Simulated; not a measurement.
# AlGaAs2 (R3m), a vibration from a frozen displacement

Theory: DFT r2SCAN, scalar-relativistic, plane waves, PAW. The runs took a 500 eV cutoff, a Γ-centred 12×12×12 mesh and Gaussian smearing (0.05 eV). No spin polarisation. Energies are free energies at this smearing, counted from the undisturbed cell; pressure is positive in compression.

Reference structure (relaxed at this level; it needn't be the usual structure):

```
CELL_PARAMETERS angstrom
2.00591 1.15811 6.55025
-2.00591 1.15811 6.55025
0.00000 -2.31622 6.55025
ATOMIC_POSITIONS crystal
Al 0.99970 0.99970 0.99970
Ga 0.50021 0.50021 0.50021
As 0.12486 0.12486 0.12486
As 0.62523 0.62523 0.62523
```

Every Al atom is moved by x along the Cartesian unit vector (0.000, 0.000, 1.000); the cell and all other atoms stay fixed. The cell's volume is 91.30 Å³; the moved atoms weigh 26.982 u together and the others 219.566 u.

```csv
x (Å),ΔE (meV/cell),total force on the moved atoms along the move (eV/Å),pressure (GPa)
-0.2000,185.42,1.6611,0.5111
-0.1000,51.36,0.9753,0.1524
0.0000,0.00,-0.0002,0.0046
0.0500,14.93,-0.6119,0.0418
0.1500,148.33,-2.1246,0.4139
```

What frequency belongs to this motion?

The force constant is k = −dF/dx = 11.408 eV/Å², from the parabola through x = -0.1000, 0 and 0.0500. In every cell the moved atoms swing against the rest, so the mass is μ = m₁m₂/(m₁ + m₂) = 24.029 u, and ν̃ = 521.5 cm⁻¹ × √(|k|/μ) = 359 cm⁻¹. Steps this long are already anharmonic: the energies of the same points give k = 10.830 eV/Å², so the harmonic k is uncertain by that gap or more. The pattern needn't be a normal mode: ν̃² is then a weighted mean of the squared nonzero frequencies at the zone centre of this cell, taken without macroscopic field, so it lies between the lowest and the highest of them.

How far does the harmonic law reach?

At x = -0.200 Å, kx²/2 = 228.15 meV against the computed 185.42 meV (-18.7 %): the well softens in this direction at large amplitude.

Cost: 5 of the runs behind this (r2SCAN single point; inputs of 4 atoms) needed 68 to 76 s of wall time each (median 71 s), on one thread of Intel Xeon at 2.7 GHz. Launch command: `dft run input.yaml --threads 1 --pin off --max-ram 2560MiB --backend cpu --events-out ev --progress --plain --runs-dir out`. The hosts were shared, so the times are rough. The program was a development build.
